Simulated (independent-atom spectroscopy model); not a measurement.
# Microprobe k-ratios of KAu₅

Material: KAu₅, density 13.672 g/cm³ (from a cell in the Crystallography Open Database). k-ratios are calculated against notional pure-element standards by Monte Carlo with 8000 tracks; absorption is included, secondary fluorescence is not, and H to Be give no line.

Input settings:

```yaml
task: "epma"
elements: ["K", "Au"]
counts: [1, 5]
density: 13.672   # g/cm^3
beam_energy: 20.0   # keV
take_off_angle: 40   # deg
```

Beam 20 keV at normal incidence, take-off angle 40°.

```tsv
line	mass share (%)	k-ratio	k / mass fraction	escaping fraction	mean depth (nm)
K Kα	3.8	0.0291	0.76	0.55	200
Au Mα	96.2	0.960	1.00	0.67	210
```

Run: 0.54 s of CPU time on 1 thread of Intel(R) Xeon(R) Processor @ 2.60GHz (shared host), peak memory 0.87 GiB. The time includes the standards where they had not yet been cached.
